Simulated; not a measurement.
All cells below were computed with PBE (plane-wave PAW, no spin polarisation, atoms fixed as given).

Problem. Rank them by formation energy per atom at these unrelaxed geometries, against the elements' usual phases, most negative first.
A.
K2Te (420 eV, 6×6×6 mesh on the cell that ran, as a rule the primitive one, fermi-dirac 0.0164 eV)
```cif
data_structure
_symmetry_space_group_name_H-M 'Fm-3m'
_symmetry_Int_Tables_number 225
_cell_length_a 8.1113
_cell_length_b 8.1113
_cell_length_c 8.1113
_cell_angle_alpha 90.000
_cell_angle_beta 90.000
_cell_angle_gamma 90.000
_cell_volume 533.67
loop_
_atom_site_label
_atom_site_type_symbol
_atom_site_symmetry_multiplicity
_atom_site_Wyckoff_symbol
_atom_site_fract_x
_atom_site_fract_y
_atom_site_fract_z
_atom_site_occupancy
K1 K 8 c 0.25000 0.75000 0.75000 1
Te1 Te 4 a 0.00000 0.00000 0.00000 1
```
B.
CdAg (420 eV, 4×3×4 mesh on the cell that ran, as a rule the primitive one, fermi-dirac 0.1 eV)
```
Ag Cd
1.0
     3.21257    0.05961   -3.36258
     0.07721    6.72447   -0.04201
     3.40732    0.01760    3.55733
Ag Cd
4 4
Direct
  0.00081 0.00735 0.00244
  0.99382 0.49696 0.01729
  0.49019 0.00389 0.50711
  0.49638 0.48216 0.51002
  0.00047 0.25873 0.50101
  0.99646 0.75052 0.51772
  0.48581 0.24799 0.99305
  0.48607 0.76399 0.98831
```
C.
LaHg (420 eV, 9×9×9 mesh on the cell that ran, as a rule the primitive one, fermi-dirac 0.0822 eV)
```cif
data_structure
_symmetry_space_group_name_H-M 'Pm-3m'
_symmetry_Int_Tables_number 221
_cell_length_a 3.9270
_cell_length_b 3.9270
_cell_length_c 3.9270
_cell_angle_alpha 90.000
_cell_angle_beta 90.000
_cell_angle_gamma 90.000
_cell_volume 60.56
loop_
_atom_site_label
_atom_site_type_symbol
_atom_site_symmetry_multiplicity
_atom_site_Wyckoff_symbol
_atom_site_fract_x
_atom_site_fract_y
_atom_site_fract_z
_atom_site_occupancy
Hg1 Hg 1 a 0.00000 0.00000 0.00000 1
La1 La 1 b 0.50000 0.50000 0.50000 1
```

Solution. A (-1.03 eV), C (-0.51 eV), B (-0.04 eV).

Origins: LaHg, a known structure type with other elements, at an estimated volume; K2Te, a database entry at a rescaled volume; CdAg, a known structure type with other elements, at an estimated volume. Caveats for one or more cells: many states at the Fermi level without spin polarisation, so a magnetic state may lie lower; no spin-orbit coupling, which can shift this gap by tenths of an eV; the k mesh is coarse if the cell is a metal.

Time and hardware: 3 timed runs behind this (inputs of 2 to 8 atoms) took 8.6 to 15 s of wall time each, on one thread (processor not recorded). The program was a development build.
